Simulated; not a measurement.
# SiO2 with a defect (B on a Si site): a single-point run

Aim: the field gradients at the nuclei of SiO2 with a defect (B on a Si site), from a sound single-point run.

Method: Kohn-Sham DFT, with the functional, basis and potentials that each input names.

1 further run of the same task is left out (set aside as unsound or not needed).

### Step 1. The starting structure

It takes space group C2 (No. 5, monoclinic). The conventional cell has a = 13.926 Å, b = 14.091 Å, c = 9.906 Å, α = 90.00°, β = 134.66°, γ = 90.00°. B (site symmetry 2) has 4 O at 1.60 to 1.61 Å as nearest neighbours. Around Si (site symmetry 2) lie 4 O at 1.60 to 1.61 Å. Around Si (site symmetry 1) lie 4 O at 1.60 to 1.61 Å. Only part of the 26 independent sites is listed.

The input asks for a charge of -1 e on the cell.

Coordinates:

```cif
data_structure
_symmetry_space_group_name_H-M 'C2'
_symmetry_Int_Tables_number 5
_cell_length_a 13.9260
_cell_length_b 14.0912
_cell_length_c 9.9058
_cell_angle_alpha 90.000
_cell_angle_beta 134.662
_cell_angle_gamma 90.000
_cell_volume 1382.59
loop_
_atom_site_label
_atom_site_type_symbol
_atom_site_symmetry_multiplicity
_atom_site_Wyckoff_symbol
_atom_site_fract_x
_atom_site_fract_y
_atom_site_fract_z
_atom_site_occupancy
B1 B 2 a 0.00000 0.85052 0.00000 1
Si1 Si 2 a 0.50000 0.85052 0.00000 1
Si2 Si 4 c 0.75000 0.60052 0.50000 1
Si3 Si 4 c 0.97552 0.75000 0.70103 1
Si4 Si 4 c 0.47552 0.75000 0.70103 1
Si5 Si 4 c 0.22551 0.00000 0.20103 1
Si6 Si 4 c 0.72552 0.00000 0.20103 1
Si7 Si 4 c 0.25000 0.64948 0.00000 1
Si8 Si 2 b 0.50000 0.89948 0.50000 1
Si9 Si 2 b 0.00000 0.89948 0.50000 1
O1 O 4 c 0.12317 0.91416 0.06821 1
O2 O 4 c 0.62317 0.91416 0.06821 1
O3 O 4 c 0.87317 0.66416 0.56821 1
O4 O 4 c 0.37317 0.66416 0.56821 1
O5 O 4 c 0.12822 0.71589 0.82832 1
O6 O 4 c 0.62823 0.71589 0.82832 1
O7 O 4 c 0.37822 0.96589 0.32832 1
O8 O 4 c 0.87822 0.96589 0.32832 1
O9 O 4 c 0.30496 0.58584 0.93179 1
O10 O 4 c 0.80496 0.58584 0.93179 1
O11 O 4 c 0.55496 0.83584 0.43179 1
O12 O 4 c 0.05496 0.83584 0.43179 1
O13 O 4 c 0.54990 0.78411 0.17168 1
O14 O 4 c 0.04990 0.78411 0.17168 1
O15 O 4 c 0.29990 0.53411 0.67168 1
O16 O 4 c 0.79990 0.53411 0.67168 1
```

### Step 2. Input and run

Contents of input.yaml:

```yaml
crystal:
  lattice:
    - [-4.982, 4.982, 6.963]
    - [4.982, -4.982, 6.963]
    - [4.982, 4.982, -6.963]
  atoms:
    - { symbol: B, position: [0.149485, 0.149485, 0.29897] }
    - { symbol: Si, position: [0.649485, 0.649485, 0.29897] }
    - { symbol: Si, position: [0.649485, 0.149485, 0.79897] }
    - { symbol: Si, position: [0.149485, 0.649485, 0.79897] }
    - { symbol: Si, position: [0.524485, 0.225515, 0.5] }
    - { symbol: Si, position: [0.024485, 0.725515, 0.5] }
    - { symbol: Si, position: [0.024485, 0.225515, 0.0] }
    - { symbol: Si, position: [0.524485, 0.725515, 0.0] }
    - { symbol: Si, position: [0.600515, 0.600515, 0.70103] }
    - { symbol: Si, position: [0.100515, 0.100515, 0.70103] }
    - { symbol: Si, position: [0.100515, 0.600515, 0.20103] }
    - { symbol: Si, position: [0.600515, 0.100515, 0.20103] }
    - { symbol: Si, position: [0.475515, 0.774485, 0.5] }
    - { symbol: Si, position: [0.975515, 0.274485, 0.5] }
    - { symbol: Si, position: [0.975515, 0.774485, 0.0] }
    - { symbol: Si, position: [0.475515, 0.274485, 0.0] }
    - { symbol: O, position: [0.1408, 0.20901, 0.17168] }
    - { symbol: O, position: [0.6408, 0.70901, 0.17168] }
    - { symbol: O, position: [0.6408, 0.20901, 0.67168] }
    - { symbol: O, position: [0.1408, 0.70901, 0.67168] }
    - { symbol: O, position: [0.58401, 0.41233, 0.56821] }
    - { symbol: O, position: [0.08401, 0.91233, 0.56821] }
    - { symbol: O, position: [0.08401, 0.41233, 0.06821] }
    - { symbol: O, position: [0.58401, 0.91233, 0.06821] }
    - { symbol: O, position: [0.78733, 0.71912, 0.82832] }
    - { symbol: O, position: [0.28733, 0.21912, 0.82832] }
    - { symbol: O, position: [0.28733, 0.71912, 0.32832] }
    - { symbol: O, position: [0.78733, 0.21912, 0.32832] }
    - { symbol: O, position: [0.59412, 0.7658, 0.43179] }
    - { symbol: O, position: [0.09412, 0.2658, 0.43179] }
    - { symbol: O, position: [0.09412, 0.7658, 0.93179] }
    - { symbol: O, position: [0.59412, 0.2658, 0.93179] }
    - { symbol: O, position: [0.4842, 0.65588, 0.56821] }
    - { symbol: O, position: [0.9842, 0.15588, 0.56821] }
    - { symbol: O, position: [0.9842, 0.65588, 0.06821] }
    - { symbol: O, position: [0.4842, 0.15588, 0.06821] }
    - { symbol: O, position: [0.54099, 0.6092, 0.82832] }
    - { symbol: O, position: [0.04099, 0.1092, 0.82832] }
    - { symbol: O, position: [0.04099, 0.6092, 0.32832] }
    - { symbol: O, position: [0.54099, 0.1092, 0.32832] }
    - { symbol: O, position: [0.33767, 0.16599, 0.43179] }
    - { symbol: O, position: [0.83767, 0.66599, 0.43179] }
    - { symbol: O, position: [0.83767, 0.16599, 0.93179] }
    - { symbol: O, position: [0.33767, 0.66599, 0.93179] }
    - { symbol: O, position: [0.53088, 0.46267, 0.17168] }
    - { symbol: O, position: [0.03088, 0.96267, 0.17168] }
    - { symbol: O, position: [0.03088, 0.46267, 0.67168] }
    - { symbol: O, position: [0.53088, 0.96267, 0.67168] }
total_charge: -1
kpoints:
  mp_grid: { grid: [3, 3, 3] }
scf:
  occupations: { method: fermi_dirac, width: 0.01 }
hamiltonian:
  xc: pbe
  pseudopotentials: { kind: nc, accuracy: standard }
  dispersion: d3bjatm
output:
  forces: true
  stress: true
  populations: true
  efg:
    quadrupole_moments_barn: { B: 0.04059, O: -0.02558 }
    contact_densities: true
```

On the command line:

```bash
> dft run input.yaml --threads 1 --pin off --max-ram 3072MiB --backend cpu --events-out ev --progress --plain --runs-dir out
```

The log of the run:

```text
Error: output.efg without hamiltonian.pseudopotentials.kind: paw|paw_fr|all_electron or hamiltonian.pseudopotentials.kind: all_electron — the all-electron EFG reconstruction needs the PAW one-centre densities; drop the efg request, or set kind: paw (paw_fr under spin-orbit coupling) (under a functional that reads the kinetic-energy density, kind: paw is refused in some combinations and carries risks of its own in the rest: see hamiltonian.xc for the refusals and hamiltonian.pseudopotentials.kind for the risks, both in the input reference; kind: paw is refused beside gw.static_remainder)
```

Run time: 0.02 s. Hardware: 1 thread of Arm Neoverse V2, shared host; peak memory 0.032 GiB.

### Step 3. Diagnosis

The program refused the input before any cycle. Its message: «output.efg without hamiltonian.pseudopotentials.kind: paw|paw_fr|all_electron or hamiltonian.pseudopotentials.kind: all_electron — the all-electron EFG reconstruction needs the PAW one-centre densities; drop the efg request ...»

What was asked isn't available in this combination.

Fix: choose a set-up that the feature supports.

### Step 4. What came out

| quantity | value |
| --- | --- |
| ending | refused |
| cause | not implemented for this set-up |

**Reading.** The run has to be repeated with the input mended.
